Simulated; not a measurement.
**Cu: Cu vacancy**

Aim: make a Cu vacancy in a supercell of 27 atoms of Cu, relax it, and find its formation energy, moment and surroundings.

Computed with an electronic-structure code (DFT PBE, scalar-relativistic, plane waves, PAW, unless a step's input says otherwise).

2 further runs of the same task are left out: 2 set aside as unsound or not needed.

### 1 The system as given

Symmetry: Fm-3m, No. 225, cubic system. The conventional cell has a = 3.630 Å, b = 3.630 Å, c = 3.630 Å, α = 90.00°, β = 90.00°, γ = 90.00°. Around Cu (site symmetry m-3m) lie 12 Cu at 2.57 Å.

Structure file:

```cif
data_structure
_symmetry_space_group_name_H-M 'Fm-3m'
_symmetry_Int_Tables_number 225
_cell_length_a 3.6298
_cell_length_b 3.6298
_cell_length_c 3.6298
_cell_angle_alpha 90.000
_cell_angle_beta 90.000
_cell_angle_gamma 90.000
_cell_volume 47.82
loop_
_atom_site_label
_atom_site_type_symbol
_atom_site_symmetry_multiplicity
_atom_site_Wyckoff_symbol
_atom_site_fract_x
_atom_site_fract_y
_atom_site_fract_z
_atom_site_occupancy
Cu1 Cu 4 a 0.00000 0.00000 0.00000 1
```

It goes back to an entry of the Materials Project.

It is the result of an earlier relaxation at this level (volume 11.96 Å³/atom; gap on the mesh: none (metal)).

### 2 The perfect supercell

input.yaml

```yaml
crystal:
  lattice:
    - [0.0, 5.4447042149, -5.4447042149]
    - [-5.4447042149, 0.0, -5.4447042149]
    - [-5.4447042149, 5.4447042149, 0.0]
  atoms:
    - { symbol: Cu, position: [0.6666666667, 0.6666666667, 0.0] }
    - { symbol: Cu, position: [0.3333333333, 0.6666666667, 0.0] }
    - { symbol: Cu, position: [0.6666666667, 0.3333333333, 0.0] }
    - { symbol: Cu, position: [0.0, 0.6666666667, 0.0] }
    - { symbol: Cu, position: [0.3333333333, 0.3333333333, 0.0] }
    - { symbol: Cu, position: [0.6666666667, 0.0, 0.0] }
    - { symbol: Cu, position: [0.0, 0.3333333333, 0.0] }
    - { symbol: Cu, position: [0.3333333333, 0.0, 0.0] }
    - { symbol: Cu, position: [0.0, 0.0, 0.0] }
    - { symbol: Cu, position: [0.6666666667, 0.6666666667, 0.3333333333] }
    - { symbol: Cu, position: [0.3333333333, 0.6666666667, 0.3333333333] }
    - { symbol: Cu, position: [0.6666666667, 0.3333333333, 0.3333333333] }
    - { symbol: Cu, position: [0.0, 0.6666666667, 0.3333333333] }
    - { symbol: Cu, position: [0.3333333333, 0.3333333333, 0.3333333333] }
    - { symbol: Cu, position: [0.6666666667, 0.0, 0.3333333333] }
    - { symbol: Cu, position: [0.0, 0.3333333333, 0.3333333333] }
    - { symbol: Cu, position: [0.3333333333, 0.0, 0.3333333333] }
    - { symbol: Cu, position: [0.0, 0.0, 0.3333333333] }
    - { symbol: Cu, position: [0.6666666667, 0.6666666667, 0.6666666667] }
    - { symbol: Cu, position: [0.3333333333, 0.6666666667, 0.6666666667] }
    - { symbol: Cu, position: [0.6666666667, 0.3333333333, 0.6666666667] }
    - { symbol: Cu, position: [0.0, 0.6666666667, 0.6666666667] }
    - { symbol: Cu, position: [0.3333333333, 0.3333333333, 0.6666666667] }
    - { symbol: Cu, position: [0.6666666667, 0.0, 0.6666666667] }
    - { symbol: Cu, position: [0.0, 0.3333333333, 0.6666666667] }
    - { symbol: Cu, position: [0.3333333333, 0.0, 0.6666666667] }
    - { symbol: Cu, position: [0.0, 0.0, 0.6666666667] }
basis:
  ecutwfc: 420
  xc_grid: 2
kpoints:
  mp_grid: { grid: [4, 4, 4], shift: [0.0, 0.0, 0.0] }
hamiltonian:
  xc: pbe
scf:
  occupations: { method: gaussian, width: 0.1 }
output:
  forces: true
  stress: true
  eigenvalues: true
```

Command:

```sh
$ dft run input.yaml --threads 4 --pin off --max-ram 10240MiB --backend cpu --events-out ev --progress --plain --runs-dir out
```

Output (excerpt; [...] marks lines left out):

```text
Warning: RAYON_NUM_THREADS=4 ignored (pool sized by the plan → 4); use --threads N
[...]
Pseudopotentials: kind: paw
Pseudopotential: Cu, paw, valence charge 19, recommended cutoff 420 eV (normal), Cu.paw
Functional definition: PBE
[...]
Crystal: 27 atoms, lattice volume = 322.814 Å³
Basis set: ecut = 420 eV, 6303 PW (Γ), exchange–correlation on 108×108×108 points (8 copies of the dense FFT grid, shifted against one another)
Bands: 308, of which v1, the nominal top of the filled ones, is band 257 counted from 1 (256 counted from 0)
Symmetry: 1296 space group operations
Space group: Fm-3m (ITA 225), of the structure as read, at distance tolerance 6.9e-5 Å
k-points: 8 of 64
[...]
SCF iter   1: F=—  HF=-178879.627190 eV  |F-HF|=—  |Δ(HF+E_count)|=         —  Δρ=6.95e-4  dr2=3.07e-4  ethr=1.77e-3  ⟨swp⟩=4.8  Hψ=7642  notcnv=0  defer=188
[...]
SCF iter   6: F=-178879.629788 eV  HF=-178879.629788 eV  |F-HF|=2.56e-9  |Δ(HF+E_count)|=   1.05e-7  Δρ=1.85e-6  dr2=6.65e-9  ethr=1.95e-11  ⟨swp⟩=8.9  Hψ=10667  notcnv=0
[...]
SCF converged after 6 iterations
Free energy (F): -178879.629788 eV
[...]
E sigma→0 (E₀):  -178879.611409 eV
Entropy (-TS):   -0.036758 eV (-1.361 meV/atom)
Fermi energy:    16.418878 eV
[...]
--- Forces (eV/Å), atoms counted from 1 ---
  atom   1  Cu     0.00000000    -0.00000000    -0.00000000
  atom   2  Cu     0.00000000     0.00000000     0.00000000
  atom   3  Cu     0.00000000    -0.00000000    -0.00000000
  atom   4  Cu     0.00000000     0.00000000    -0.00000000
  atom   5  Cu     0.00000000     0.00000000     0.00000000
  atom   6  Cu     0.00000000     0.00000000     0.00000000
  atom   7  Cu     0.00000000     0.00000000    -0.00000000
  atom   8  Cu     0.00000000    -0.00000000    -0.00000000
[...]
--- Stress (GPa, compression-positive) ---
       -0.114580      -0.000000       0.000000
       -0.000000      -0.114580      -0.000000
       -0.000000      -0.000000      -0.114580
  P = ⅓ Tr σ = -0.1146 GPa (-1.146 kbar)
--- Band table (eV; the first three rows and the last of 8) ---
[...]
```

Wall time 12 s (4 threads of Arm Neoverse V2, shared host); peak memory 2.2 GiB.

### 3 Variant: n_extra_bands 32

Changes to input.yaml since step 2:

```diff
@@ -42,5 +42,6 @@
   occupations: { method: gaussian, width: 0.1 }
+  n_extra_bands: 32
 output:
   forces: true
+  eigenvalues: true
   stress: true
-  eigenvalues: true
```

Command:

```sh
$ dft run input.yaml --threads 4 --pin off --max-ram 10240MiB --backend cpu --events-out ev --progress --plain --runs-dir out
```

Output (excerpt; [...] marks lines left out):

```text
Warning: RAYON_NUM_THREADS=4 ignored (pool sized by the plan → 4); use --threads N
scf.n_extra_bands = 32 over 257 filled bands (N_el = 513.0): the run solves 289 bands
[...]
[... 3 set-up lines as earlier in the session ...]
[...]
Crystal: 27 atoms, lattice volume = 322.814 Å³
Basis set: ecut = 420 eV, 6303 PW (Γ), exchange–correlation on 108×108×108 points (8 copies of the dense FFT grid, shifted against one another)
Bands: 289, of which v1, the nominal top of the filled ones, is band 257 counted from 1 (256 counted from 0)
[... 2 set-up lines as earlier in the session ...]
k-points: 8 of 64
[...]
SCF iter   1: F=—  HF=-178879.626581 eV  |F-HF|=—  |Δ(HF+E_count)|=         —  Δρ=7.01e-4  dr2=3.30e-4  ethr=1.77e-3  ⟨swp⟩=4.2  Hψ=6604  notcnv=0  defer=66
[...]
SCF converged after 6 iterations
Free energy (F): -178879.629788 eV
[...]
E sigma→0 (E₀):  -178879.611409 eV
Entropy (-TS):   -0.036758 eV (-1.361 meV/atom)
Fermi energy:    16.418883 eV
[...]
--- Forces (eV/Å), atoms counted from 1 ---
  atom   1  Cu    -0.00000000     0.00000000    -0.00000000
  atom   2  Cu     0.00000000    -0.00000000     0.00000000
  atom   3  Cu    -0.00000000     0.00000000     0.00000000
  atom   4  Cu     0.00000000     0.00000000    -0.00000000
  atom   5  Cu     0.00000000     0.00000000     0.00000000
  atom   6  Cu     0.00000000     0.00000000     0.00000000
  atom   7  Cu    -0.00000000     0.00000000     0.00000000
  atom   8  Cu    -0.00000000     0.00000000    -0.00000000
[...]
--- Stress (GPa, compression-positive) ---
       -0.114574       0.000000      -0.000000
       -0.000000      -0.114574       0.000000
        0.000000       0.000000      -0.114574
  P = ⅓ Tr σ = -0.1146 GPa (-1.146 kbar)
--- Band table (eV; the first three rows and the last of 8) ---
[...]
```

Wall time 11 s (4 threads of Arm Neoverse V2, shared host); peak memory 2.1 GiB.

| run | ending | energy change | pressure (GPa) | gap (eV) | force (eV/Å) | cycles | time |
| --- | --- | --- | --- | --- | --- | --- | --- |
| step 2 | converged | 0 | -0.1 | 0.00 | 0.00 | 6 | 12 s |
| variant | converged | 0.0 meV/atom | -0.1 | 0.00 | 0.00 | 6 | 11 s |

Energy and cycle count are those of the reference, so the change (band count) left the result and the number of cycles as they were.

The supercell's rows, in vectors of the relaxed cell: 0 -3 3; 0 -3 0; 3 -3 0.

### 4 Making the defect

The atom at (0.667, 0.667, 0.000) of the supercell is taken out. The other atoms start on their ideal sites. Its neighbours are 12 Cu at 2.57 Å.

### 5 Relaxing the defect

Changes to input.yaml since step 2:

```diff
@@ -6,3 +6,2 @@
   atoms:
-    - { symbol: Cu, position: [0.6666666667, 0.6666666667, 0.0] }
     - { symbol: Cu, position: [0.3333333333, 0.6666666667, 0.0] }
@@ -44,3 +43,11 @@
   forces: true
-  stress: true
+  stress: false
   eigenvalues: true
+  write_density: true
+  write_potential: true
+  elf: true
+  volumetric_format: npy
+relax:
+  adjacent_minimum: "off"
+  f_tol: 0.025
+  max_steps: 45
```

Command:

```sh
$ dft run input.yaml --threads 4 --pin off --max-ram 10240MiB --backend cpu --events-out ev --progress --plain --runs-dir out
```

Output (excerpt; [...] marks lines left out):

```text
Warning: RAYON_NUM_THREADS=4 ignored (pool sized by the plan → 4); use --threads N
[...]
[... 3 set-up lines as earlier in the session ...]
[...]
Crystal: 26 atoms, lattice volume = 322.814 Å³
Basis set: ecut = 420 eV, 6303 PW (Γ), exchange–correlation on 108×108×108 points (8 copies of the dense FFT grid, shifted against one another)
Bands: 297, of which v1, the nominal top of the filled ones, is band 247 counted from 1 (246 counted from 0)
Symmetry: 48 space group operations
[... 1 set-up line as earlier in the session ...]
k-points: 8 of 64
[...]
SCF iter   1: F=—  HF=-172253.252394 eV  |F-HF|=—  |Δ(HF+E_count)|=         —  Δρ=1.35e-3  dr2=7.12e-3  ethr=1.77e-3  ⟨swp⟩=5.0  Hψ=7332  notcnv=0  defer=170
[...]
relax step   3: F+E_penalty+E_count = -172253.28609139 eV  Δ(F+E_penalty+E_count) = -1.403e-2 eV  max|allowed force component| = 1.771e-3 eV/Å  Δτ_max = 0.0166 Å  (9 SCF iters, accepted)
SCF converged after 9 iterations
Free energy (F): -172253.286091 eV
[...]
E sigma→0 (E₀):  -172253.246309 eV
Entropy (-TS):   -0.079566 eV (-3.060 meV/atom)
Fermi energy:    15.633394 eV
[...]
--- Forces (eV/Å), atoms counted from 1 ---
  atom   1  Cu    -0.00000000     0.00149459    -0.00149459
  atom   2  Cu    -0.00149459    -0.00000000    -0.00149459
  atom   3  Cu     0.00000000    -0.00149459     0.00149459
  atom   4  Cu     0.00136939    -0.00136939    -0.00136939
  atom   5  Cu     0.00149459     0.00000000     0.00149459
  atom   6  Cu    -0.00149459    -0.00149459     0.00000000
  atom   7  Cu     0.00149459     0.00149459    -0.00000000
  atom   8  Cu    -0.00136939     0.00136939     0.00136939
[...]
--- Band table (eV; the first three rows and the last of 8) ---
[...]
```

### 6 The log goes on: Cu vacancy (site a), charge +0, atoms relaxed at the host's cell

Output, continued (excerpt; [...] marks lines left out):

```text
[...]
--- Relaxed structure (3 steps of the walk, 3 accepted, 0 SCFs on fresh bases) ---
  F+E_penalty+E_count = -172253.28609139 eV   max|allowed force component| = 1.771e-3 eV/Å
  atoms:
    - { symbol: Cu, position: [0.3365982128861872, 0.6666666666666666, 0.0] }
    - { symbol: Cu, position: [0.6666666666666666, 0.3365982128861872, 0.0] }
    - { symbol: Cu, position: [-0.003264879552853761, 0.6666666666666665, 5.551115123125783e-17] }
    - { symbol: Cu, position: [0.33333026335631727, 0.33333026335631727, 9.20993104824852e-6] }
    - { symbol: Cu, position: [0.6666666666666665, -0.003264879552853761, 5.551115123125783e-17] }
    - { symbol: Cu, position: [-0.0032648795528537333, 0.3365982128861872, -2.7755575615628914e-17] }
    - { symbol: Cu, position: [0.3365982128861872, -0.0032648795528537333, -2.7755575615628914e-17] }
[...]
    - { symbol: Cu, position: [0.33410106694051467, -0.0007677336071812702, 0.332565599726152] }
    - { symbol: Cu, position: [3.069977016102633e-6, 3.069977016102633e-6, 0.3333364033103494] }
    - { symbol: Cu, position: [0.6666666666666666, 0.6666666666666666, 0.6699315462195204] }
    - { symbol: Cu, position: [0.33333026335631727, 0.6666758765977148, 0.6666635966896507] }
    - { symbol: Cu, position: [0.6666758765977148, 0.33333026335631727, 0.6666635966896507] }
    - { symbol: Cu, position: [-0.0032648795528538166, 0.6666666666666666, 0.6699315462195206] }
    - { symbol: Cu, position: [0.33333026335631727, 0.33333026335631727, 0.6666635966896508] }
    - { symbol: Cu, position: [0.6666666666666666, -0.0032648795528538166, 0.6699315462195206] }
    - { symbol: Cu, position: [-0.0007677336071812979, 0.33410106694051467, 0.6674344002738479] }
    - { symbol: Cu, position: [0.33410106694051467, -0.0007677336071812979, 0.6674344002738479] }
    - { symbol: Cu, position: [-0.0007677336071812913, -0.0007677336071812913, 0.6674344002738479] }
```

Run time: 61 s. Hardware: 4 threads of Arm Neoverse V2, shared host; peak memory 2.1 GiB.

The steps of the relaxation:

| step | energy from step 1 (eV/cell) | largest force component (eV/Å) |
| --- | --- | --- |
| 1 | 0.0000 | 0.1418 |
| 2 | -0.0186 | 0.0934 |
| 3 | -0.0326 | 0.0018 |

Step 1 is the start.

The largest move, 0.03 Å, is shared by several atoms, Cu18 among them.

For the maps the cell is shifted so that the defect's site lies at its middle.

Density in a lattice plane of the grid's cell (edges 7.70 and 7.70 Å, at 0.513 of the third edge), which holds Cu.

Values in e/Å³, 12 rows by 12 columns:
```
 0.24  2.29  8.21  0.60  0.26  2.54  7.91  0.53  0.25  2.68  9.22  0.59
 0.27  1.29 47.04 10.29  0.28  1.52 49.61  8.78  0.27  1.39 47.28  9.22
 0.34  0.24  1.49  3.18  0.32  0.19  1.61  3.01  0.35  0.24  1.39  2.68
 0.25  0.34  0.29  0.23  0.13  0.08  0.11  0.20  0.26  0.35  0.27  0.25
 0.23  2.38  9.58  0.65  0.10  0.04  0.03  0.06  0.20  3.01  8.78  0.53
 0.24  1.20 44.72 10.79  0.19  0.06  0.03  0.03  0.11  1.61 49.61  7.91
 0.32  0.22  1.27  2.81  0.34  0.11  0.06  0.04  0.08  0.19  1.52  2.54
 0.25  0.34  0.27  0.25  0.26  0.34  0.19  0.10  0.13  0.32  0.28  0.26
 0.25  2.68  9.22  0.60  0.25  2.81 10.79  0.65  0.23  3.18 10.29  0.60
 0.27  1.39 47.28  9.22  0.27  1.27 44.72  9.58  0.29  1.49 47.04  8.21
 0.31  0.23  1.39  2.68  0.34  0.22  1.20  2.38  0.34  0.24  1.29  2.29
 0.23  0.31  0.27  0.25  0.25  0.32  0.24  0.23  0.25  0.34  0.27  0.24
```
Columns run along the first of these edges and rows up along the second, over one cell in 12 and 12 even steps from the bottom left corner. Atoms in the plane (fractional): Cu at (0.18, 0.51), Cu at (0.84, 0.51), Cu at (0.51, 0.84), Cu at (0.18, 0.84), Cu at (0.85, 0.85), Cu at (0.51, 0.18), Cu at (0.18, 0.18), Cu at (0.84, 0.18).

ELF in the same plane.

Ten even steps from '0' (0.04) to '9' (0.89):
```
111111122111111211111112
212453112124521121256311
111598312125983111159831
121257411212574112125741
122112211111122112211221
122211111111111112221111
211111211111111221111122
111221111100001111222112
112585211100000111268411
111389411100000011149831
121135311110000011113531
122111111211000011211111
211111112111111111111111
211111222111111111111122
212332122124421111244212
212697212126972121269621
111378411112784111137831
121123211211222112212221
122211111222111112221111
111112222111111221111221
```
Columns run along the first of these edges and rows up along the second, over one cell in 24 and 20 even steps from the bottom left corner. Atoms in the plane (fractional): Cu at (0.18, 0.51), Cu at (0.84, 0.51), Cu at (0.51, 0.84), Cu at (0.18, 0.84), Cu at (0.85, 0.85), Cu at (0.51, 0.18), Cu at (0.18, 0.18), Cu at (0.84, 0.18).

Both are smooth fields of the valence electrons: close to the nuclei they are not physical.

### 7 Putting the energies together

| charge | E(defect cell) - E(host) (eV) | formation energy (eV) | moment over the host's (μB) | largest move (Å) | neighbours |
| --- | --- | --- | --- | --- | --- |
| 0 | 6626.365 | 1.19 | 0.00 | 0.03 | 12 Cu at 2.54 Å |

Atoms are taken from and returned to the elements' standard states: Cu -6625.175 eV an atom at this level.

### 8 Outcome

```
                                                  quantity            value
                                 formation energy, neutral          1.19 eV
nearest atoms after relaxation, one image of each, neutral  12 Cu at 2.54 Å
        step 3, run with n_extra_bands 32 (against step 2)     0.0 meV/atom
```

In words: The neutral defect costs 1.19 eV against the elements. Spin polarisation was off in the neutral run, so a moment could not show there. A cell of 27 sites leaves finite-size errors of tenths of an eV, or more where the defect fills or empties host bands. A distortion of lower symmetry was not tried.
